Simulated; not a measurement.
Zone-centre phonons of CsI at 31 GPa: input and output

Computed with DFT PBE, scalar-relativistic, plane waves, PAW.

It can be run as:
```bash
dft run input.yaml --threads 1 --pin off --backend cpu --events-out ev --progress --plain --runs-dir out  # memory cap (--max-ram) not shown
```

Input (bare energies are in eV):
```yaml
crystal:
  lattice:
    - [0.0, 3.1394341601, 3.1394341601]
    - [3.1394341601, 0.0, 3.1394341601]
    - [3.1394341601, 3.1394341601, 0.0]
  atoms:
    - { symbol: Cs, position: [0.0, 0.0, 0.0] }
    - { symbol: I, position: [0.5, 0.5, 0.5] }
basis:
  ecutwfc: 420
kpoints:
  mp_grid: { grid: [6, 6, 6] }
hamiltonian:
  xc: pbe
scf:
  occupations: { method: fixed }
output:
  eigenvalues: true
phonons:
  method: dfpt
  dielectric: true
  rigid_motions: translations
  eigenvectors: true
```

Results section of the output:
```
--- Phonons (Γ-DFPT): 2 representative perturbations + reference, on 30 of 216 k-points (Σ response iterations 6) ---
  k mesh reduced under 8 symmetry operations, with k and −k counted as one. Each operation leaves every solved perturbation unchanged. A smaller set is not considered because the run solves the response ...
  ASR residual: 8.748e-5 → 0.000e0 eV/Å²; symmetrization residual: 3.988e-5 eV/Å²
  ASR residual per site (eV/Å²): 8.75e-5 4.10e-5
  Γ frequencies (cm⁻¹): 0.00 0.00 0.00 170.38 170.38 170.38
  ε∞ (high-frequency dielectric tensor):
        4.721736    -0.000000    -0.000000
       -0.000000     4.721736     0.000000
       -0.000000     0.000000     4.721736
  ε⁰ (static dielectric tensor: ions relaxed, cell fixed):
        5.398207    -0.000000     0.000000
       -0.000000     5.398207    -0.000000
        0.000000    -0.000000     5.398207
  ε⁰ − ε∞ (ionic part):
        0.676471    -0.000000     0.000000
       -0.000000     0.676471    -0.000000
        0.000000    -0.000000     0.676471
  softest optical mode at Γ: 170.38 cm⁻¹; the repairs (sum rule, projections) moved no ω² at Γ by more than (0.83 cm⁻¹)²
  Born effective charges Z* (e; rows j = field, columns β = displacement):
    site 0:
         1.26620   -0.00000    0.00000
         0.00000    1.26620    0.00000
         0.00000    0.00000    1.26620
    site 1:
        -1.26620    0.00000   -0.00000
        -0.00000   -1.26620   -0.00000
        -0.00000   -0.00000   -1.26620
  Z* charge neutrality: 3.471e-3 e pre-enforcement
  solved inside a basis spanned on kpoints, on 6×6×6 k-points, its susceptibility summed on 10×10×10: ε∞ is read to err by 1.3e-2, Z* by 2.0e-2 e (field_mesh: kpoints solves on kpoints); Z* is corrected for ...
  optical modes at Γ without the LO–TO term, one row a degenerate level:
      ω (cm⁻¹) modes IR ((D/Å)²/amu)
        170.38      3             1.7093
  optical modes at Γ + LO–TO along q̂ = [1.0000, 0.0000, 0.0000]:
      ω (cm⁻¹) modes IR ((D/Å)²/amu)
        170.38      2             1.1396
        182.18      1             0.5698
  optical modes at Γ + LO–TO along q̂ = [0.0000, 1.0000, 0.0000]:
      ω (cm⁻¹) modes IR ((D/Å)²/amu)
        170.38      2             1.1396
        182.18      1             0.5698
  optical modes at Γ + LO–TO along q̂ = [0.0000, 0.0000, 1.0000]:
      ω (cm⁻¹) modes IR ((D/Å)²/amu)
        170.38      2             1.1396
        182.18      1             0.5698
```

Spin–orbit coupling is left out, which matters for heavy elements. Other phases may be more stable at this pressure.

This rock-salt form isn't the usual stable structure of the compound at low pressure.

Cost: the PBE phonon run behind this took 46 s on one thread (processor not recorded). The program was a development build.
